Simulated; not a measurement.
CuCl2:

```xyz
3
Lattice="-2.2549 2.2549 6.8599 2.2549 -2.2549 6.8599 2.2549 2.2549 -6.8599" Properties=species:S:1:pos:R:3 pbc="T T T"
Cu    0.0000    0.0000    0.0000
Cl    2.2549    0.0000    0.0000
Cl    0.0000    2.2549    0.0000
```

Measurements of this composition are mostly on another form, of space group No. 12.

* Program: an electronic-structure code
* Task: relaxation of cell and atoms
* Functional: PBEsol
* Potentials or basis: built-in PAW
* Cutoff: 420 eV (not typed: the program's choice for these potentials)
* k mesh: 8 × 8 × 8
* Occupations: fermi-dirac, width 0.05 eV
* Spin: no spin polarisation
* Hubbard terms: Cu d U = 5 eV

At the start: volume 46.50 Å³/atom.

Question: Where does the relaxation end?

Answer: It ends after 4 steps and the volume is 45.58 Å³/atom (-2.0 %); space group I4/mmm (No. 139, to 0.05 Å).

The path:
```csv
step,energy change (eV),largest force (eV/Å),volume (Å³)
1,0.0000,0.0000,139.51
2,-0.0056,0.0000,138.26
3,-0.0079,0.0000,136.75
4,-0.0076,0.0000,136.75
```

Final structure:
```
Cu Cl
1.0
    -2.23334    2.23334    6.85428
     2.23334   -2.23334    6.85428
     2.23334    2.23334   -6.85428
Cu Cl
1 2
Direct
  0.00000 0.00000 0.00000
  0.00000 0.50000 0.50000
  0.50000 0.00000 0.50000
```

Caveat: the plane-wave basis is chosen anew once the cell has moved, so the energies of steps on either side of that aren't comparable; an odd number of electrons without spin polarisation forces a metal; a magnetic or distorted state may lie lower; the run has no spin polarisation; U without spin polarisation on a metal has little footing; the PAW data sets come from PBE, with cores solved anew for the run's functional, which leaves a small shift of forces and pressure.

The PBEsol+U cell relaxation behind this (3 atoms in its input) took 55 s of wall time on 2 threads of Intel Xeon at 2.5 GHz (Skylake/Cascade Lake), with a peak memory of 0.69 GiB. The command was `dft run input.yaml --threads 2 --pin off --max-ram 5632MiB --backend cpu --events-out ev --progress --plain --runs-dir out`. The host was shared, and the program was a development build.
